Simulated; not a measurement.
Crystal: TiClO.

```
Ti Cl O
1.0
     3.38000    0.00000    0.00000
     0.00000    3.79000    0.00000
     0.00000    0.00000    8.03000
Ti Cl O
2 2 2
Direct
  0.50000 0.00000 0.87800
  0.00000 0.50000 0.12200
  0.00000 0.00000 0.68000
  0.50000 0.50000 0.32000
  0.00000 0.00000 0.06500
  0.50000 0.50000 0.93500
```

| Item | Value |
| --- | --- |
| Program | unnamed code |
| Task | single point |
| Functional | PBE |
| Potentials or basis | built-in PAW |
| Cutoff | 420 eV (not typed: the program's choice for these potentials) |
| k mesh | 8 × 7 × 4 |
| Occupations | fermi-dirac, width 0.05 eV |
| Spin | no spin polarisation |

On this cell: pressure 2.2 GPa; largest force 1.676 eV/Å; band gap on the k mesh none (metal or under the smearing width).

The same run follows on a disturbed copy (atoms moved at random, drawn with an rms of 0.05 Å):

```
Ti Cl O
1.0
     3.38000    0.00000    0.00000
     0.00000    3.79000    0.00000
     0.00000    0.00000    8.03000
Ti Cl O
2 2 2
Direct
  0.50134 0.00526 0.87744
  0.00909 0.50458 0.11888
  0.98284 0.00366 0.68538
  0.50284 0.49749 0.32102
  0.99720 0.00608 0.06204
  0.49276 0.50543 0.93721
```

Problem. What changes?

Solution. The energy (extrapolated to zero smearing) moves by +7.8 meV/atom; pressure 3.1 GPa; largest force 2.313 eV/Å; band gap on the k mesh none (metal or under the smearing width).

Forces on the atoms (eV/Å):
```
Ti  -0.506  0.006  2.257
Ti  -0.170  0.046 -1.236
Cl   0.553  0.000 -1.996
Cl   0.069  0.022  0.997
O   -0.040 -0.073 -0.088
O    0.094 -0.001  0.064
```

Stress tensor (GPa, compression positive):
```
 0.57  0.00 -1.43
 0.00  1.49  0.07
-1.43  0.07  7.33
```

Caveats: the cell's inner coordinates are idealised or old, which leaves forces on the atoms; semilocal functionals often make such compounds metallic where correlation or magnetic order opens a gap, which also shifts bond lengths; this functional lacks dispersion, which binds the layers, so the pressure and a relaxed spacing across them are unreliable (some runs).

Time and hardware: of two timed runs behind this (PBE single point; inputs of 6 atoms), the shorter took 6.3 s of wall time and the longer 21 s, on 2 threads of AMD EPYC 7B13 (Zen 3). Launch command: `dft run input.yaml --threads 2 --pin off --max-ram 5120MiB --backend cpu --events-out ev --progress --plain --runs-dir out`. The hosts were shared, so the times are rough. The program was a development build.
